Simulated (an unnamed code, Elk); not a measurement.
Re: levels along high-symmetry lines

```yaml
crystal:
  lattice:
    - [1.38392, 0.79901, 6.69861]
    - [-1.38392, 0.79901, 6.69861]
    - [0.00000, -1.59802, 6.69861]
  atoms:
    - { symbol: Re, position: [0.00000, 0.00000, 0.00000] }
    - { symbol: Re, position: [0.22217, 0.22217, 0.22217] }
    - { symbol: Re, position: [0.77783, 0.77783, 0.77783] }
```

Atom numbers follow the list: Re1, Re2, Re3.

The cell is the one relaxed in the Materials Project (mp-975065), not relaxed further here; entries there can be hypothetical.

Spin polarisation is left out, and whether a magnetic state lies lower isn't shown here.

No spin–orbit coupling, which matters for the heavy atoms here.

Method: Elk 11.2.3 with local patches, DFT, PBE, all-electron APW+lo, Dirac cores, scalar-relativistic bands.

Numerical set-up: a Γ-centred 12×12×12 k mesh, Fermi–Dirac smearing of 0.0272 eV, R·Kmax = 8 on the mean sphere radius, lmax = 10, no spin polarisation; the unnamed code's LAPW agrees with Elk's plain run of this crystal in finding no gap (where the two part, Elk's levels and gaps are left out).

Points in fractions of the reciprocal vectors of this cell: Γ (0, 0, 0), T (0.5, 0.5, 0.5), H2 (0.824, 0.176, 0.5), H0 (0.5, -0.176, 0.176), L (0.5, 0, 0), S0 (0.338, -0.338, 0), S2 (0.662, 0, 0.338), F (0.5, 0, 0.5). The path joins them by straight lines in the order Γ–T–H2–H0–L–Γ–S0–S2–F; legs that retrace an earlier one aren't tabulated. Energies are in eV from the Fermi level.

**Question.** Is there a gap?

**Answer.** none: with an odd electron count and no spin polarisation the bands can't all be full, a metal in this set-up (spin order or a larger cell could open a gap).

**Question.** List the levels between -5 and 5 eV at the symmetry points.

**Answer.** 
Γ: -1.93 (×2), -1.82, -1.77, -1.60, -1.53 (×2), -1.14 (×2), 0.57 (×2), 2.59 (×2), 3.17 (×2)
T: -2.27, -2.26, -1.88 (×2), -1.59 (×2), -1.23 (×2), 0.51, 1.12 (×2), 1.70 (×2), 3.61 (×2)
H2: -4.56, -4.34, -4.21, -3.84, -3.52, -2.27, -2.14, -2.13, -0.15, 0.25, 1.90, 3.10, 3.16, 3.46
H0: -4.56, -4.34, -4.21, -3.84, -3.52, -2.27, -2.14, -2.13, -0.15, 0.25, 1.90, 3.10, 3.16, 3.46
L: -4.81, -4.78, -2.07, -2.01, -1.57, -0.29, 1.77, 1.85, 1.93, 3.89, 4.28, 4.30, 4.33
S0: -4.53, -4.46, -4.08, -3.87, -3.48, -2.25, -2.19, -2.17, -0.14, 0.26, 1.90, 3.09, 3.24, 3.37
S2: -4.53, -4.46, -4.08, -3.87, -3.48, -2.25, -2.19, -2.17, -0.14, 0.26, 1.90, 3.09, 3.24, 3.37
F: -3.47, -3.04, -1.02, -0.97, -0.91, -0.65, 1.48, 3.88, 4.04, 4.21, 4.32, 4.50

Wall-clock times with 3 atoms in the input: unnamed code, 8 min on one thread of Intel Xeon Platinum 8375C (Ice Lake). The times give a sense of scale. The hosts were shared with other jobs. The unnamed code was a development build.
